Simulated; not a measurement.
# Mn3Si: the effect of functional

Mn3Si:

```xyz
4
Lattice="0.0000 2.8418 2.8418 2.8418 0.0000 2.8418 2.8418 2.8418 0.0000" Properties=species:S:1:pos:R:3 pbc="T T T"
Mn    4.2627    4.2627    4.2627
Mn    1.4209    1.4209    1.4209
Mn    2.8418    2.8418    2.8418
Si    0.0000    0.0000    0.0000
```

The cell isn't the ideal one: volume scaled by 0.98.

Alike in all runs:

* Program: an electronic-structure code
* Task: single point
* Potentials or basis: all-electron LAPW, scalar-relativistic
* Cutoff: 287 eV (chosen from the basis error)
* Basis error allowed: 0.002 eV/atom
* k mesh: 8 × 8 × 8
* Occupations: fermi-dirac, width 0.05 eV
* Spin: collinear spin, ferromagnetic start
* Starting moments: [4.0, 4.0, 4.0, 0.0] μB

```tsv
functional	pressure (GPa)	moment (μB)
LDA	-20.4	1.06
PBEsol	-12.5	1.02
r2SCAN	?	?
```

**Question.** What does the run with functional r2SCAN give?

**Answer.** Pressure -3.7 GPa; moment 1.00 μB.

Caveats: the starting moments weren't kept.

Runs at the PBE level aren't shown here.

Wall time of the runs with 4 atoms in the input: PBEsol single point, 20 s; LDA single point, 21 s; r2SCAN single point, 2.1 min. They ran on 4 threads of Arm Neoverse V1. The times give a sense of scale, and aren't a controlled comparison. The hosts were shared with other jobs. The program was a development build.
